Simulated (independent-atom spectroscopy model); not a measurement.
## X-ray fluorescence of ZnGeP₂

Material: ZnGeP₂, density 4.14 g/cm³ (from a cell in the Crystallography Open Database). Calculated with the Sherman equation for a thick sample under monochromatic light: primary fluorescence only, ideal detector. Only a fixed set of main lines is modelled (Kα, Kβ; from Sc Lℓ, Lη, Lα, Lβ1-4,6,15, Lγ1-3; from Gd Mα and Mβ, which are rough), and Siegbahn partners within 80 eV are merged at their weighted mean. Lines under 1 keV or 0.3 % are left out.

Input settings:

```yaml
task: "xrf"
elements: ["Zn", "Ge", "P"]
counts: [1, 1, 2]
density: 4.14   # g/cm^3
photon_energy: 59.54   # keV
incidence_angle: 60   # deg
take_off_angle: 40   # deg
```

Conditions: 59.54 keV photons, incidence 60°, take-off 40° from the surface.

```
energy (keV)  assignment  relative intensity  depth (μm)
       8.631    Zn Kα1,2               100.0          28
       9.572    Zn Kβ1,3                18.1          37
       9.876    Ge Kα1,2                76.1          15
      10.980    Ge Kβ1,3                14.3          19
      11.101      Ge Kβ2                0.32          20
```

The depth is the 1/e sampling depth of each line in this geometry.

Q: How do the shares of the listed intensity compare with the atomic fractions?

A: Zn: 56.6 % of the intensity, 25.0 % of the atoms; Ge: 43.4 % of the intensity, 25.0 % of the atoms. Excitation, fluorescence yield and absorption in the matrix differ from line to line. No peak is listed for P (not excited, outside the range or under the cut).
